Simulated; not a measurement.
The system is TiO.

```xyz
2
Lattice="3.0310 0.0000 0.0000 -1.5155 2.6249 0.0000 0.0000 0.0000 3.2377" Properties=species:S:1:pos:R:3 pbc="T T T"
Ti    1.5155    0.8750    0.0000
O     0.0000    0.0000    1.6188
```

Base run:

| Quantity | Value |
| --- | --- |
| Program | unnamed code |
| Functional | PBEsol |
| Potentials or basis | built-in PAW |
| Cutoff | 420 eV (not typed: the program's choice for these potentials) |
| k mesh | 10 × 10 × 8 |
| Occupations | fermi-dirac, width 0.05 eV |
| Spin | no spin polarisation |
| Hubbard terms | Ti d U = 6 eV |

Its results: band gap on the k mesh 0.20 eV, indirect (least direct gap 0.75 eV); pressure -22.2 GPa.

Q: The run is repeated on the same cell with these changes: hubbard terms from Ti d U = 6 eV to Ti d U = 3 eV. What comes out?

A: Band gap on the k mesh 0.16 eV, direct; pressure -37.5 GPa.

Caveats: the PAW data sets come from PBE, with cores solved anew for the run's functional, which leaves a small shift of forces and pressure; the pressure on the cell as given is tens of GPa (some runs).

A k mesh can miss the band edges.

Cost: of two timed runs behind this (inputs of 2 atoms), the shorter took 3.7 s of wall time and the longer 9.1 s, on 2 threads of AMD EPYC 7R43 (Zen 3). The hosts were shared, so the times are rough. The program was a development build.
